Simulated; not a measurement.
# SnAu: the cost of one run

Program: an electronic-structure code. Level of theory: DFT PBE, scalar-relativistic, plane waves, PAW. These are calculated values, not measurements.

The COD entry's cell or inner coordinates are ideal or old and differ from later refinements, so a difference from it is no clean test against experiment.

1 further run of the same task is left out (set aside as unsound or not needed). Runs told in other sessions of the task aren't counted.

## (1) Starting point

It takes space group P6_3/mmc (No. 194, hexagonal). Conventional cell: a = 4.414 Å, b = 4.414 Å, c = 5.670 Å, α = 90.00°, β = 90.00°, γ = 120.00°. Sn (site symmetry -6m2) has 6 Au at 2.92 Å in its first shell of neighbours. Around Au (site symmetry -3m) lie 2 Au at 2.83 Å and 6 Sn at 2.92 Å.

Coordinates:

```cif
data_structure
_symmetry_space_group_name_H-M 'P 1'
_symmetry_Int_Tables_number 1
_cell_length_a 4.4142
_cell_length_b 4.4142
_cell_length_c 5.6698
_cell_angle_alpha 90.000
_cell_angle_beta 90.000
_cell_angle_gamma 120.000
_cell_volume 95.68
loop_
_atom_site_label
_atom_site_type_symbol
_atom_site_fract_x
_atom_site_fract_y
_atom_site_fract_z
_atom_site_occupancy
Sn1 Sn 0.33333 0.66667 0.25000 1
Sn2 Sn 0.66667 0.33333 0.75000 1
Au1 Au 0.00000 0.00000 0.00000 1
Au2 Au 0.00000 0.00000 0.50000 1
```

It is the result of an earlier relaxation at this level (volume 23.92 Å³/atom; gap on the mesh: none (metal)).

## (2) Bulk reference on the slab's mesh

File input.yaml:

```yaml
crystal:
  lattice:
    - [5.6698097612, 0.0, 0.0]
    - [0.0, 7.645635784, 0.0]
    - [0.0, 3.822817892, 2.207104939]
  atoms:
    - { symbol: Sn, position: [0.75, 0.6666666667, 0.0] }
    - { symbol: Sn, position: [0.25, 0.3333333333, 0.0] }
    - { symbol: Au, position: [0.0, 0.0, 0.0] }
    - { symbol: Au, position: [0.5, 0.0, 0.0] }
basis:
  ecutwfc: 420
kpoints:
  mp_grid: { grid: [6, 5, 15] }
hamiltonian:
  xc: pbe
scf:
  occupations: { method: gaussian, width: 0.1 }
output:
  forces: true
  stress: true
  eigenvalues: true
```

The run is started by

```console
> dft run input.yaml --threads 8 --pin off --max-ram 15360MiB --backend cpu --events-out ev --progress --plain --runs-dir out
```

Q: Estimate wall time and peak memory on 8 threads of Arm Neoverse V1, shared host.

About 1.5 s, with a peak of 0.59 GiB.
